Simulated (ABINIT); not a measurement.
NaBi:

```
CELL_PARAMETERS angstrom
3.40520 0.00000 0.00000
0.00000 3.40520 0.00000
0.00000 0.00000 4.86714
ATOMIC_POSITIONS crystal
Bi 0.00000 0.00000 0.00000
Na 0.50000 0.50000 0.50000
```

The cell is a database's computed one.

| Property | Result |
| --- | --- |
| Program | ABINIT 10.8.3 (patched build) |
| Task | single point |
| Functional | PBE |
| Potentials or basis | JTH PAW PBE v2.0 |
| Cutoff | 1088 eV |
| k mesh | 8 × 8 × 6 |
| Occupations | fermi-dirac, width 0.05 eV |
| Spin | no spin polarisation |

On this cell: pressure 0.9 GPa; largest force under 0.003 eV/Å; band gap on the k mesh none (metal or under the smearing width).

The same run follows on a disturbed copy (atoms moved at random, drawn with an rms of 0.05 Å):

```xyz
2
Lattice="3.4052 0.0000 0.0000 0.0000 3.4052 0.0000 0.0000 0.0000 4.8671" Properties=species:S:1:pos:R:3 pbc="T T T"
Bi    0.0341    0.0124   -0.0168
Na    1.7238    1.7146    2.4528
```

**Question.** What does the disturbed cell give?

**Answer.** The energy (extrapolated to zero smearing) moves by +0.7 meV/atom; pressure 0.9 GPa; largest force 0.077 eV/Å; band gap on the k mesh none (metal or under the smearing width).

Forces on the atoms (eV/Å):
```
Bi  -0.013 -0.002  0.076
Na   0.013  0.002 -0.076
```

Stress tensor (GPa, compression positive):
```
 1.02  0.00 -0.01
 0.00  1.02  0.00
-0.01  0.00  0.66
```

Caveats: spin-orbit coupling is left out, which moves the levels of the heavy elements.

Run times: of two timed runs behind this (PBE single point; inputs of 2 atoms), the shorter took 2.1 min of wall time and the longer 6.8 min, on one thread of Intel Xeon Platinum 8375C (Ice Lake). Launch command: `abinit run.abi > log 2>&1`. The hosts were shared with other jobs.
